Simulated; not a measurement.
The cell is an 8-atom cell of VAg3O4 from a published structure; cell and atoms were relaxed with r2SCAN. Space group I-42m (No. 121), tetragonal; a = 4.974 Å, c = 9.808 Å in the conventional setting, 15.17 Å³ an atom. V is surrounded by 4 O at 1.72 Å; Ag is surrounded by 4 O at 2.33 Å; Ag is surrounded by 4 O at 2.31 Å; O is surrounded by 1 V at 1.72 Å and 3 Ag at 2.31–2.33 Å.

```cif
data_structure
_symmetry_space_group_name_H-M 'I-42m'
_symmetry_Int_Tables_number 121
_cell_length_a 4.9742
_cell_length_b 4.9742
_cell_length_c 9.8075
_cell_angle_alpha 90.000
_cell_angle_beta 90.000
_cell_angle_gamma 90.000
_cell_volume 242.67
loop_
_atom_site_label
_atom_site_type_symbol
_atom_site_symmetry_multiplicity
_atom_site_Wyckoff_symbol
_atom_site_fract_x
_atom_site_fract_y
_atom_site_fract_z
_atom_site_occupancy
V1 V 2 a 0.00000 0.00000 0.00000 1
Ag1 Ag 2 b 0.50000 0.50000 0.00000 1
Ag2 Ag 4 d 0.50000 0.00000 0.25000 1
O1 O 8 i 0.29968 0.70032 0.39886 1
```

4 runs of a plane-wave code on this cell differ in the functional (and in the settings that go with it). Levels are in eV from each run's valence top; v1 is the last filled band, c1 the first empty one.

Run A, mean stress 0.0 GPa (compression positive):
```tsv
point	v4	v3	v2	v1	c1	c2
Γ	-1.23	-0.87	-0.87	-0.26	0.86	2.45
X	-1.02	-0.92	-0.60	-0.19	2.76	3.15
P	-0.99	-0.76	-0.76	-0.17	2.89	3.14
N	-0.96	-0.73	-0.52	-0.11	2.55	2.82
M	-1.05	-0.55	-0.36	-0.36	2.28	2.46
S	-0.89	-0.79	-0.68	-0.08	2.54	2.69
```

Run B, mean stress +0.3 GPa (compression positive):
```tsv
point	v4	v3	v2	v1	c1	c2
Γ	-1.40	-0.96	-0.96	-0.34	2.02	3.64
X	-1.13	-1.05	-0.60	-0.18	3.92	4.37
P	-1.12	-0.79	-0.79	-0.17	4.08	4.37
N	-1.06	-0.81	-0.56	-0.11	3.71	4.02
M	-1.15	-0.65	-0.39	-0.39	3.42	3.64
S	-1.00	-0.85	-0.77	-0.09	3.72	3.88
```

Run C, mean stress +3.7 GPa (compression positive):
```tsv
point	v4	v3	v2	v1	c1	c2
Γ	-1.21	-0.86	-0.86	-0.26	0.53	2.15
X	-0.99	-0.92	-0.58	-0.18	2.48	2.89
P	-1.00	-0.74	-0.74	-0.16	2.63	2.89
N	-0.95	-0.72	-0.51	-0.11	2.25	2.56
M	-1.03	-0.55	-0.35	-0.35	1.96	2.13
S	-0.87	-0.78	-0.67	-0.08	2.24	2.41
```

Run D, mean stress +0.2 GPa (compression positive):
```tsv
point	v4	v3	v2	v1	c1	c2
Γ	-1.41	-0.97	-0.97	-0.34	2.75	4.40
X	-1.14	-1.06	-0.60	-0.19	4.67	5.14
P	-1.14	-0.80	-0.80	-0.17	4.84	5.14
N	-1.07	-0.82	-0.56	-0.11	4.46	4.78
M	-1.15	-0.66	-0.40	-0.40	4.17	4.40
S	-1.01	-0.86	-0.78	-0.09	4.48	4.64
```

Question: Match the runs to PBE, r2SCAN, HSE06, PBE0.

Answer: A is r2SCAN, B is HSE06, C is PBE, D is PBE0. In order of the gap: PBE 0.53, r2SCAN 0.86, HSE06 2.02, PBE0 2.75 eV.

Spin-unpolarised calculation; the starting structure is a published one, and the numbers are computed.

The runs are scalar-relativistic, without spin-orbit coupling.

The program warns that its thresholds are loose for a hybrid's stress.

The meshes of the hybrids are coarse, so their gaps aren't converged to the digits shown.

Wall times with 8 atoms in the input: PBE band structure, 25 s on 2 threads; r2SCAN single point, 31 s on 2 threads; PBE relaxation, 49 s on 2 threads; HSE06 single point, 57 s on one NVIDIA H100 GPU, with 2 threads; r2SCAN relaxation, 58 s on 2 threads; PBE0 single point, 70 s on one NVIDIA H100 GPU, with 2 threads. They ran on 2 threads of AMD EPYC 7R13 (Zen 3), plus one NVIDIA H100 GPU for 2 of the runs. The times give a sense of scale, and aren't a controlled comparison. The hosts were shared with other jobs. The program was a development build.
